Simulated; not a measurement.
# TiS: single point with PBE

TiS:

```
Ti S
1.0
     3.26717    0.00000    0.00000
    -1.63359    2.82945    0.00000
     0.00000    0.00000    3.21706
Ti S
1 1
Cartesian
  1.6336 0.9432 0.0000
  0.0000 0.0000 1.6085
```

The cell comes from a database or a generator and needn't be the stable form of this composition.

```json
{
  "Program": "unnamed code",
  "Task": "single point",
  "Functional": "PBE",
  "Potentials or basis": "built-in PAW",
  "Cutoff": "420 eV (not typed: the program's choice for these potentials)",
  "k mesh": "9 × 9 × 8",
  "Occupations": "fermi-dirac, width 0.05 eV",
  "Spin": "no spin polarisation"
}
```

* Pressure: 0.2 GPa
* Band gap on the k mesh: none (metal or under the smearing width)

Stress tensor (GPa, compression positive):
```
0.28 0.00 0.00
0.00 0.28 0.00
0.00 0.00 0.05
```

Levels at points of the mesh, in eV from the Fermi level:
```csv
k point,band 6,band 7,band 8,band 9,band 10,band 11,band 12,band 13
"(0.00, 0.00, 0.00)",-3.16,-3.16,-2.75,-2.13,1.30,1.30,2.61,2.61
"(0.00, 0.00, -0.50)",-7.91,-2.62,-2.62,-0.06,-0.06,1.69,1.85,1.85
```

Wall time 2.3 s on 1 thread of Arm Neoverse V2, with other jobs on the host, peak memory 0.31 GiB.
